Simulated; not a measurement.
# HfTe2 (P-3m1) in the unnamed code: single point with HSE06+D4

Aim: the single point of HfTe2 with HSE06+D4.

Everything below comes from runs of the unnamed code. Logs are shortened: lines on timing, memory, paths and dates and some standing lists are left out, and cuts for length are marked.

### 1 The undisturbed crystal

Symmetry: P-3m1, No. 164, trigonal system. The conventional cell has a = 3.992 Å, b = 3.992 Å, c = 7.032 Å, α = 90.00°, β = 90.00°, γ = 120.00°. Hf (site symmetry -3m) has 6 Te at 2.89 Å as nearest neighbours. Te (site symmetry 3m) is surrounded by 3 Hf at 2.89 Å.

The cell is a database's computed one.

### 2 Single point, HSE06+D4 (volume scaled by 1.04)

The input, input.yaml:

```yaml
crystal:
  lattice:
    - [4.0449377581, 0.0, 0.0]
    - [-2.0224688791, 3.5030188553, 0.0]
    - [0.0, 0.0, 7.1249044107]
  atoms:
    - { symbol: Hf, position: [0.0, 0.0, 0.0] }
    - { symbol: Te, position: [0.6666666667, 0.3333333333, 0.75269935] }
    - { symbol: Te, position: [0.3333333333, 0.6666666667, 0.24730065] }
hamiltonian:
  xc: hse06
  pseudopotentials: { kind: paw, source: jth }
  dispersion: d4
kpoints:
  mp_grid: { grid: [4, 4, 2] }
scf:
  occupations: { method: fermi_dirac, width: 0.025 }
  eigensolver: { kind: davidson }
output:
  forces: true
  stress: true
  eigenvalues: true
```

Potentials or basis: JTH PAW.

Run with:

```console
$ dft run input.yaml --threads 2 --pin off --max-ram 5120MiB --backend cpu --events-out ev --progress --plain --runs-dir out
```

Output:

```text
Warning: the checks of this Hf dataset prove no rule for summing its radial tables, as where they were carried onto another mesh than they were made on, and Gregory's rule is taken, under which a leading mesh point left out moves its sums only by what lay on the interval it spanned. That does not make them correct, and they differ from Quantum ESPRESSO's on this file; a re-export a fraction of a mesh step off can move them. hamiltonian.pseudopotentials.radial_quadrature: simpson_from_first_knot sums it by `pw.x`'s rule; on a PAW file no value gives `pw.x`'s numbers. What more to know: hamiltonian.pseudopotentials.radial_quadrature, in the input reference
Warning: the checks of this Te dataset prove no rule for summing its radial tables, as where they were carried onto another mesh than they were made on, and Gregory's rule is taken, under which a leading mesh point left out moves its sums only by what lay on the interval it spanned. That does not make them correct, and they differ from Quantum ESPRESSO's on this file; a re-export a fraction of a mesh step off can move them. hamiltonian.pseudopotentials.radial_quadrature: simpson_from_first_knot sums it by `pw.x`'s rule; on a PAW file no value gives `pw.x`'s numbers. What more to know: hamiltonian.pseudopotentials.radial_quadrature, in the input reference
Warning: output.stress: scf.convergence.dr2_threshold = 1e-7 eV (the SCF's general default) is looser than the 3e-10 eV advised for a printed stress (1e-10 eV for each atom of the cell: 3). What an SCF threshold leaves in a stress goes as its square root, and in the free energy as the threshold itself, and one threshold admits the most on a small cell: of the crystals measured, under no hybrid functional and no lock of the moments, on runs that ended without the residual-converged pass, on stresses that held no estimate of that error, the worst erred by over 100 MPa in a component at 1e-7 eV an atom and by under 5 at 1e-10. Set scf.convergence.dr2_threshold to 3e-10 eV or tighter. The threshold is an SCF's pass mark: one that does not reach it within its budget of iterations ends unconverged, or closes short of it on a stop that the run arms, and scf.convergence.dr2_threshold's page says what that costs each kind of run
Warning: output.stress: scf.exx.energy_threshold = 1e-6 eV is looser than the 3e-8 eV advised for a stress under a hybrid functional (1e-8 eV for each atom of the cell: 3). Every SCF of the exchange loop can meet its threshold on dr2 while the loop round them stops early: no threshold on dr2 bounds what that leaves in the stress. Set scf.exx.energy_threshold to 3e-8 eV or tighter. The threshold is the loop's pass mark: a loop that does not reach it within its budget of cycles ends unconverged, and scf.exx.energy_threshold's page has the law
Warning: RAYON_NUM_THREADS=2 ignored (pool sized by the plan → 2); use --threads N
Engine: dft, aarch64-unknown-linux-gnu
Pseudopotentials: kind: paw
Pseudopotential: Hf, paw, valence charge 12, recommended cutoff 1230 eV (normal), Hf.paw
Pseudopotential: Te, paw, valence charge 6, recommended cutoff 540 eV (normal), Te.paw
Functional definition: HSE06
  parameter a = 0.25
  parameter omega = 0.11/bohr
  exchange = pbe_x - a*pbe_x_sr(omega) + a*exact_x_sr(omega)
  correlation = pbe_c
Crystal: 3 atoms, lattice volume = 100.956 Å³
Basis set: ecut = 1230 eV, 9959 PW (Γ), exchange–correlation on 96×96×180 points (8 copies of the dense FFT grid, shifted against one another)
Bands: 16, of which v1, the nominal top of the filled ones, is band 12 counted from 1 (11 counted from 0)
Symmetry: 12 space group operations
Space group: P-3m1 (ITA 164), of the structure as read, at distance tolerance 4.7e-5 Å
k-points: 8 of 32
Non-local potential: Hf, projectors of the file, l = 0: 2, l = 1: 2, l = 2: 2
Non-local potential: Te, projectors of the file, l = 0: 2, l = 1: 2
PAW form: soft (Blöchl's): semilocal exchange-correlation on the pseudo side does not see the compensation charge
PAW frozen core: Hf, regenerated for the run's functional, and the local potential with it (the file was generated under x = pbe(κ = 0.804, μ = 0.2195149727645171), c = pbe(β = 0.06672455060314922))
PAW frozen core: Te, regenerated for the run's functional, and the local potential with it (the file was generated under x = pbe(κ = 0.804, μ = 0.2195149727645171), c = pbe(β = 0.06672455060314922))
PAW one-centre angular grid: Hf, 590 points (default); XC on 96 Gauss nodes
PAW one-centre angular grid: Te, 110 points (default); XC on 64 Gauss nodes
Initial density: superposition of atomic densities (chi_scale 0.1, normalization cell, long waves kept (reshape's long-wave potential 0.07 eV rms))
[... 41 lines left out ...]
SCF 3 converged in 5 iterations: F = -19352.399539 eV  dr2 = 1.14e-9
  Residual-converged pass: ⟨swp⟩=6.0  Hψ=526  notcnv=0  max |occ|·‖R‖ = 2.7e-7 eV (tolerance 2.7e-7 eV)  dr2=1.03e-9  dr2_onsite=1.13e-10  max |Δocc| = 8.8e-12
hybrid outer 2: dexx = +1.097e-6 eV, tail = 1.74e-8 eV, Δε = 3.98e-3 eV (about 1.01e-4 eV left of the loop's levels), ΔF = 2.94e-3 eV/Å (tail 5.80e-4)
hybrid SCF converged: 2 outer / 11 inner (+10 warm-up), last move |dexx| = 1.10e-6 eV, tail = 1.74e-8 eV
Stability not checked: this state was not tested for a lower state beside it, because the functional holds exact exchange (a hybrid, or Hartree-Fock), whose exchange loop this test does not read (fock_operator; see scf.lower_state_search)
Free energy (F): -19352.399539 eV
Frozen-core exchange: fock
Harris-Foulkes:  -19352.399539 eV  (|F-HF|=9.57e-10)
Internal energy: -19352.399010 eV  (E = F + TS)
E sigma→0 (E₀):  -19352.399274 eV
Entropy (-TS):   -0.000530 eV (-0.177 meV/atom)
Fermi energy:    6.762003 eV
--- Per-component energies (eV) ---
  E_band       = -264.547794
  E_kinetic    = 271.093136
  E_local      = -375.325009  (includes V_loc(G=0)·N_el)
  E_nonlocal   = -683.975216
  E_hartree    = 483.492609
  E_xc         = -371.740107
  E_vxc        = -215.840699  (∫ρ·V_xc dr)
  E_exx        = -48.259411  (= α·E_x^exact, valence–valence)
  E_paw        = -17496.517252  (= ΣΔE_a)
  E_vpaw       = -130.966161  (= ΣTr[D̂ρ^β])
  E_aug_tail   = 0.000084  (compensation charges beyond the density's cutoff)
  E_ewald      = -1125.784258
  E_disp       = -0.989770  (pairwise vdW)
  E_core_change = -4.393812  (= ΣΔE_core)
  E_smearing   = -0.000530  (= −TS)
  E_closure    = -0.000002  (closes the sum)
  Σ components = -19352.399539   (vs F -19352.399539, Δ=0.00e0)
--- Forces (eV/Å), atoms counted from 1 ---
  atom   1  Hf     0.00000000     0.00000000     0.00000000
  atom   2  Te    -0.00000000    -0.00000000     0.45068021
  atom   3  Te     0.00000000     0.00000000    -0.45068021
  max |Σ_I F_I| component: 5.55e-17 eV/Å
--- Stress (GPa, compression-positive) ---
       -2.749582       0.000000       0.000000
        0.000000      -2.749582       0.000000
        0.000000       0.000000      -3.958324
  P = ⅓ Tr σ = -3.1525 GPa (-31.525 kbar)
--- Band table (eV; the first three rows and the last of 8) ---
  k-point 0: bands = ["-60.4463", "-27.6007", "-27.5650", "-27.5650", "-6.6315", "-5.2737", "1.1405", "3.9898", "3.9898", "6.1163", "6.6585", "6.6585", "7.8749", "7.8749", "7.9051", "10.9157"]
  k-point 1: bands = ["-60.4463", "-27.6006", "-27.5650", "-27.5650", "-6.4436", "-5.5868", "2.1894", "4.0220", "4.0220", "4.1370", "6.5346", "6.5346", "7.8595", "7.8595", "8.3440", "11.2468"]
  k-point 2: bands = ["-60.4455", "-27.6013", "-27.5953", "-27.5743", "-6.0203", "-5.1304", "1.8822", "2.9593", "3.4936", "4.0928", "5.3952", "5.5539", "7.3973", "8.9806", "9.0101", "10.7701"]
  k-point 7: bands = ["-60.4448", "-27.6240", "-27.5969", "-27.5898", "-5.1173", "-5.0863", "1.7137", "2.2912", "3.2717", "3.7330", "4.0816", "4.4736", "8.3588", "8.5288", "9.4339", "10.3636"]
```

It took 80 s on 2 threads of Arm Neoverse V2, shared host; peak memory 1.7 GiB.

What came out:

```yaml
Free_energy: -19352.3995 eV
Pressure: -3.2 GPa
Largest_force: 0.451 eV/Å
Band_gap_on_the_k_mesh: 0.22 eV, indirect (least direct gap 1.22 eV)
```

Forces on the atoms (eV/Å):
```
Hf   0.000  0.000  0.000
Te   0.000  0.000  0.451
Te   0.000  0.000 -0.451
```

Stress tensor (GPa, compression positive):
```
-2.75  0.00  0.00
 0.00 -2.75  0.00
 0.00  0.00 -3.96
```

Caveat: the k mesh is coarse (spacing up to 0.45 Å⁻¹), so the values aren't converged, least of all with exact exchange; spin-orbit coupling is left out, which moves the levels of the heavy elements; the thresholds are loose for stress. A k mesh can miss the band edges.

### 3 For comparison

An earlier run on the cell as given: functional PBE; potentials or basis unnamed-code PAW; cutoff 420 eV (not typed: the program's choice for these potentials); k mesh 8 × 8 × 4; occupations fermi-dirac, width 0.05 eV; no spin polarisation.

* Pressure: 0.7 GPa
* Largest force: 0.222 eV/Å
* Band gap on the k mesh: none (metal or under the smearing width)
